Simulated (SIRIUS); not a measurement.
## HfN in SIRIUS: the effect of strain

HfN:

```
CELL_PARAMETERS angstrom
0.00000 2.16576 2.25600
2.16576 0.00000 2.25600
2.16576 2.16576 0.00000
ATOMIC_POSITIONS crystal
Hf 0.00000 0.00000 0.00000
N 0.50000 0.50000 0.50000
```

The cell isn't the ideal one: strain = -0.04 (biaxial xy).

Alike in all runs:

| Quantity | Value |
| --- | --- |
| Program | SIRIUS 7.10.0 |
| Task | single point |
| Functional | PBE |
| Potentials or basis | PseudoDojo 0.4.1 PBE standard (scalar relativistic) |
| Cutoff | 1152 eV |
| Density cutoff | 4606 eV |
| k mesh | 8 × 8 × 8 |
| Occupations | fermi-dirac, width 0.05 eV |
| Spin | no spin polarisation |
| Strain kind | biaxial xy |
| Libxc names | ["XC_GGA_X_PBE", "XC_GGA_C_PBE"] |
| Energy tol | 1e-08 Ha |
| Density tol | 1e-06 |
| Mixer | anderson |
| Mixing beta | 0.7 |
| Max scf | 100 |

One run gave: pressure 6.1 GPa. Which strain did it use?
A. -2 % (biaxial xy)
B. +1 % (biaxial xy)
C. +0 % (biaxial xy)
D. +4 % (biaxial xy)
E. -4 % (biaxial xy)

C.

```csv
strain,pressure (GPa)
-4 % (biaxial xy),35.7
-2 % (biaxial xy),19.3
-1 % (biaxial xy),12.3
+0 % (biaxial xy),6.1
+1 % (biaxial xy),0.6
+2 % (biaxial xy),-4.3
+4 % (biaxial xy),-12.5
```

Run times: 7 timed runs behind this (PBE single point; inputs of 2 atoms) needed 26 to 51 s of wall time each (median 43 s), on one thread of Arm Neoverse V2. The hosts were shared with other jobs.
